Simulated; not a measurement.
Crystal: CrB2.

```
Cr B
1.0
     2.97000    0.00000    0.00000
    -1.48500    2.57210    0.00000
     0.00000    0.00000    3.07000
Cr B
1 2
Direct
  0.00000 0.00000 0.00000
  0.66667 0.33333 0.50000
  0.33333 0.66667 0.50000
```

Base run:

- Program: an electronic-structure code
- Functional: PBE
- Potentials or basis: built-in PAW
- Cutoff: 420 eV (not typed: the program's choice for these potentials)
- k mesh: 10 × 10 × 9
- Occupations: fermi-dirac, width 0.05 eV
- Spin: no spin polarisation

Its results: band gap on the k mesh none (metal or under the smearing width); pressure -8.7 GPa.

Problem. The run is repeated on the same cell with these changes: spin from no spin polarisation to collinear spin, ferromagnetic start. What comes out?

Solution. Band gap on the k mesh none (metal or under the smearing width); pressure -4.4 GPa; net moment 1.24 μB per cell; site moments Cr +1.18; B -0.01 μB.

Caveats: a cell with one magnetic atom can't hold antiferromagnetic order, which such compounds often take (some runs).

Run times: of two timed runs behind this (PBE single point; inputs of 3 atoms), the shorter needed 0.69 s of wall time and the longer 3 s, on 2 threads of Arm Neoverse V2. The hosts were shared, and the program was a development build.
